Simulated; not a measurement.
# GaAs: the cost of one run

Program: an electronic-structure code. Level of theory: DFT LDA, scalar-relativistic. These are calculated values, not measurements.

## Step 1: The starting structure

It takes space group F-43m (No. 216, cubic). The conventional cell has a = 5.654 Å, b = 5.654 Å, c = 5.654 Å, α = 90.00°, β = 90.00°, γ = 90.00°. Ga (site symmetry -43m) has 4 As at 2.45 Å as nearest neighbours. As (site symmetry -43m) has 4 Ga at 2.45 Å as nearest neighbours.

Coordinates:

```
Ga As
1.0
     0.00000    2.82685    2.82685
     2.82685    0.00000    2.82685
     2.82685    2.82685    0.00000
Ga As
1 1
Direct
  0.00000 0.00000 0.00000
  0.75000 0.75000 0.75000
```

Atoms are numbered in the order of the input: Ga1, As2.

## Step 2: After the deformation

Space group F-43m before, R3m after.

## Step 3: Full-potential LAPW

The input, input.yaml:

```yaml
crystal:
  lattice:
    - [0.0282685, 2.84098425, 2.84098425]
    - [2.84098425, 0.0282685, 2.84098425]
    - [2.84098425, 2.84098425, 0.0282685]
  atoms:
    - { symbol: Ga, position: [0.0, 0.0, 0.0] }
    - { symbol: As, position: [0.75, 0.75, 0.75] }
kpoints:
  mp_grid: { grid: [10, 10, 10] }
  band_path:
    path:
      - [0.0, 0.0, 0.0]
      - [-0.5, -0.5, -0.5]
      - [-0.5, -0.247543133, -0.752456867]
      - [-0.247543133, 0.247543133, -0.5]
      - [0.0, 0.0, -0.5]
      - [0.0, 0.0, 0.0]
      - [0.0, 0.3737715665, -0.3737715665]
      - [-0.3737715665, 0.0, -0.6262284335]
      - [-0.5, 0.0, -0.5]
    npoints: 5
scf:
  occupations: { method: fermi_dirac, width: 0.08 }
hamiltonian:
  xc: lda
  pseudopotentials: { kind: all_electron, lapw: { basis_error: 0.001 } }
output:
  forces: true
  stress: true
  eigenvalues: true
```

On the command line:

```
$ dft run input.yaml --threads 1 --pin off --max-ram 3072MiB --backend cpu --events-out ev --progress --plain --runs-dir out
```

What time and memory should one allow on 1 thread of Intel Xeon Platinum 8488C (Sapphire Rapids), shared host?

About 41 s, with a peak of 0.52 GiB.
